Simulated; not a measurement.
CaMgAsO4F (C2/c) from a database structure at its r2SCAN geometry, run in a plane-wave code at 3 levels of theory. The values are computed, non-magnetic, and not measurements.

The PBE+SOC input:
```yaml
crystal:
  lattice:
    - [3.3490936536, -4.4717749272, 0.0066305095]
    - [3.3490936536, 4.4717749272, 0.0066305095]
    - [-2.8214209088, 0.0, 6.4769368816]
  atoms:
    - { symbol: Ca, position: [0.3322005087, 0.6677994913, 0.25] }
    - { symbol: Ca, position: [0.6677994913, 0.3322005087, 0.75] }
    - { symbol: Mg, position: [0.0, 0.0, 0.0] }
    - { symbol: Mg, position: [0.0, 0.0, 0.5] }
    - { symbol: As, position: [0.6786579883, 0.3213420117, 0.25] }
    - { symbol: As, position: [0.3213420117, 0.6786579883, 0.75] }
    - { symbol: O, position: [0.3829690552, 0.2589405243, 0.0768300836] }
    - { symbol: O, position: [0.7410594757, 0.6170309448, 0.4231699164] }
    - { symbol: O, position: [0.1018557376, 0.6715242317, 0.8796884706] }
    - { symbol: O, position: [0.3284757683, 0.8981442624, 0.6203115294] }
    - { symbol: O, position: [0.8981442624, 0.3284757683, 0.1203115294] }
    - { symbol: O, position: [0.6715242317, 0.1018557376, 0.3796884706] }
    - { symbol: O, position: [0.6170309448, 0.7410594757, 0.9231699164] }
    - { symbol: O, position: [0.2589405243, 0.3829690552, 0.5768300836] }
    - { symbol: F, position: [0.0817598533, 0.9182401467, 0.25] }
    - { symbol: F, position: [0.9182401467, 0.0817598533, 0.75] }
kpoints:
  mp_grid: { grid: [6, 6, 4] }
  band_path:
    path:
      - [0.0, 0.0, 0.0]
      - [-0.5, 0.5, 0.0]
      - [-0.5, 0.5, 0.5]
      - [0.0, 0.0, 0.5]
      - [-0.5, 0.0, 0.5]
      - [-0.5, 0.0, 0.0]
    npoints: 1
hamiltonian:
  xc: pbe
scf:
  occupations: { method: fixed }
  n_extra_bands: 16
magnetization:
  noncollinear: true
  spin_orbit: true
output:
  forces: true
  stress: true
  eigenvalues: true
```

Main results, then, where recorded, the levels near the gap in eV from the Fermi energy (columns number the bands from 0), one row a point of the path (Γ, Y, M, A, L₂, V₂):
```
Crystal: 16 atoms, lattice volume = 194.170 Å³
Symmetry: 4 space group operations + 4 with time reversal
Magnetic group: BNS 15.86 (UNI 93)
```
```
Basis set: ecut = 420 eV, 3791 PW (Γ)
k-points: 47 of 144
SCF converged after 12 iterations
Free energy (F): -23364.530136 eV
Fermi energy:    5.804136 eV
--- Forces (eV/Å), atoms counted from 1 ---
  atom   1  Ca      0.00000    -0.04189      0.00000
  atom   2  Ca      0.00000      0.04189      0.00000
  atom   3  Mg      0.00000      0.00000      0.00000
  atom   4  Mg      0.00000      0.00000      0.00000
  atom   5  As      0.00000    -0.05375      0.00000
  atom   6  As      0.00000      0.05375      0.00000
  atom   7  O     -0.17713      0.37185    -0.39731
  atom   8  O       0.17713      0.37185      0.39731
  atom   9  O     -0.42590      0.29956      0.28711
  atom  10  O       0.42590      0.29956    -0.28711
  atom  11  O       0.42590    -0.29956    -0.28711
  atom  12  O     -0.42590    -0.29956      0.28711
  atom  13  O       0.17713    -0.37185      0.39731
  atom  14  O     -0.17713    -0.37185    -0.39731
  atom  15  F       0.00000    -0.06828      0.00000
  atom  16  F       0.00000      0.06828      0.00000
--- Stress (GPa, compression-positive) ---
        5.303697       0.000000      -0.335235
        0.000000       5.621933       0.000000
       -0.335235       0.000000       5.738769
  P = ⅓ Tr σ = 5.5548 GPa (55.548 kbar)
```

The PBE+SOC gap is direct at Γ: 4.44 eV.

HSE06. Against the first input these blocks differ (the band path and keys that only write files left aside):
```yaml
kpoints:
  mp_grid: { grid: [4, 4, 2] }
hamiltonian:
  xc: hse06
scf:
  occupations: { method: fixed }
  n_extra_bands: 8
```
(magnetization left out)

```
Basis set: ecut = 420 eV, 3791 PW (Γ)
k-points: 14 of 32
Exchange kernel: α = 0.2500, screened, ω = 0.2079 Å⁻¹, Wigner–Seitz truncation, v(0) = 1036.9668 eV·Å³, q-mesh 4×4×2
hybrid outer 1: dexx = +5.963e-2 eV, tail = 4.97e-4 eV
hybrid outer 2: dexx = +3.789e-6 eV, tail = 1.18e-7 eV, Δε = 3.39e-3 eV, ΔF = 1.27e-2 eV/Å
hybrid outer 3: dexx = +2.234e-9 eV, tail = 5.05e-9 eV, Δε = 7.44e-5 eV, ΔF = 1.80e-4 eV/Å
hybrid SCF converged: 3 outer / 13 inner (+2 warm-up)
Free energy (F): -23367.312593 eV
Fermi energy:    4.504302 eV
--- Forces (eV/Å), atoms counted from 1 ---
  atom   1  Ca      0.00000      0.00542      0.00000
  atom   2  Ca      0.00000    -0.00542      0.00000
  atom   3  Mg      0.00000      0.00000      0.00000
  atom   4  Mg      0.00000      0.00000      0.00000
  atom   5  As      0.00000      0.02034      0.00000
  atom   6  As      0.00000    -0.02034      0.00000
  atom   7  O       0.11682    -0.15401      0.21314
  atom   8  O     -0.11682    -0.15401    -0.21314
  atom   9  O       0.18018    -0.13874    -0.14099
  atom  10  O     -0.18018    -0.13874      0.14099
  atom  11  O     -0.18018      0.13874      0.14099
  atom  12  O       0.18018      0.13874    -0.14099
  atom  13  O     -0.11682      0.15401    -0.21314
  atom  14  O       0.11682      0.15401      0.21314
  atom  15  F       0.00000      0.00192      0.00000
  atom  16  F       0.00000    -0.00192      0.00000
--- Stress (GPa, compression-positive) ---
        0.119373       0.000000      -0.082595
        0.000000      -0.021707       0.000000
       -0.082595       0.000000       0.157851
  P = ⅓ Tr σ = 0.0852 GPa (0.852 kbar)
```
```tsv
band_61	band_62	band_63	band_64	band_65	band_66	band_67	band_68
-0.508	-0.427	-0.133	-0.094	0.000	6.318	8.073	8.791
-0.555	-0.514	-0.485	-0.424	-0.116	8.125	8.672	9.267
-0.836	-0.437	-0.437	-0.369	-0.369	8.408	8.408	9.334
-0.545	-0.254	-0.254	-0.115	-0.115	7.547	7.547	9.196
-0.544	-0.268	-0.234	-0.160	-0.137	7.942	8.255	9.216
-0.483	-0.423	-0.394	-0.183	-0.176	7.865	8.138	9.177
```

The HSE06 gap is direct at Γ: 6.32 eV. The mean stress, +0.1 GPa, is small, and the program warns that its thresholds are loose for a hybrid's stress.

PBE0. Against the first input these blocks differ (the band path and keys that only write files left aside):
```yaml
kpoints:
  mp_grid: { grid: [4, 4, 2] }
hamiltonian:
  xc: pbe0
scf:
  occupations: { method: fixed }
  n_extra_bands: 8
```
(magnetization left out)

```
Basis set: ecut = 420 eV, 3791 PW (Γ)
k-points: 14 of 32
Exchange kernel: α = 0.2500, full range, Wigner–Seitz truncation, v(0) = 11454.7960 eV·Å³, q-mesh 4×4×2
hybrid outer 1: dexx = +7.402e-2 eV, tail = 5.80e-4 eV
hybrid outer 2: dexx = +7.251e-6 eV, tail = 1.96e-7 eV, Δε = 2.70e-3 eV, ΔF = 1.42e-2 eV/Å
hybrid outer 3: dexx = +3.551e-9 eV, tail = 5.74e-9 eV, Δε = 8.05e-5 eV, ΔF = 1.96e-4 eV/Å
hybrid SCF converged: 3 outer / 13 inner (+2 warm-up)
Free energy (F): -23368.987579 eV
Fermi energy:    4.096342 eV
--- Forces (eV/Å), atoms counted from 1 ---
  atom   1  Ca      0.00000      0.01083      0.00000
  atom   2  Ca      0.00000    -0.01083      0.00000
  atom   3  Mg      0.00000      0.00000      0.00000
  atom   4  Mg      0.00000      0.00000      0.00000
  atom   5  As      0.00000      0.01479      0.00000
  atom   6  As      0.00000    -0.01479      0.00000
  atom   7  O       0.11605    -0.15215      0.20973
  atom   8  O     -0.11605    -0.15215    -0.20973
  atom   9  O       0.17600    -0.13878    -0.13928
  atom  10  O     -0.17600    -0.13878      0.13928
  atom  11  O     -0.17600      0.13878      0.13928
  atom  12  O       0.17600      0.13878    -0.13928
  atom  13  O     -0.11605      0.15215    -0.20973
  atom  14  O       0.11605      0.15215      0.20973
  atom  15  F       0.00000    -0.00362      0.00000
  atom  16  F       0.00000      0.00362      0.00000
--- Stress (GPa, compression-positive) ---
        0.019896       0.000000      -0.087839
        0.000000      -0.104106       0.000000
       -0.087838       0.000000       0.059321
  P = ⅓ Tr σ = -0.0083 GPa (-0.083 kbar)
```
```tsv
band_61	band_62	band_63	band_64	band_65	band_66	band_67	band_68
-0.503	-0.424	-0.135	-0.093	0.000	7.067	8.850	9.567
-0.554	-0.516	-0.488	-0.426	-0.117	8.901	9.457	10.051
-0.840	-0.439	-0.439	-0.373	-0.373	9.189	9.189	10.115
-0.544	-0.256	-0.256	-0.115	-0.115	8.317	8.317	9.973
-0.545	-0.268	-0.236	-0.161	-0.139	8.716	9.033	9.996
-0.485	-0.426	-0.397	-0.184	-0.178	8.638	8.915	9.957
```

With PBE0 the gap is 7.07 eV and direct, at Γ. The mean stress, 0.0 GPa, is small, and the program warns that its thresholds are loose for a hybrid's stress.

Small level splittings and stresses of the hybrids carry the error of their coarser meshes.

Totals of different functionals, or with and without spin-orbit coupling, can't be compared.

Only the levels marked +SOC include spin-orbit coupling.

The meshes of the hybrids are coarse, so their gaps aren't converged to the digits shown.

Cost: 6 timed runs behind this (inputs of 16 atoms) needed 31 s to 2.4 min of wall time each (median 44 s), on one NVIDIA H100 GPU, with 2 threads of AMD EPYC 7R13 (Zen 3). For example: PBE relaxation, 31 s; PBE band structure, 36 s; r2SCAN relaxation, 52 s; PBE0 single point, 1.9 min; HSE06 single point, 2.4 min. Each time covers all that its run computed. The hosts were shared with other jobs. The program was a development build.
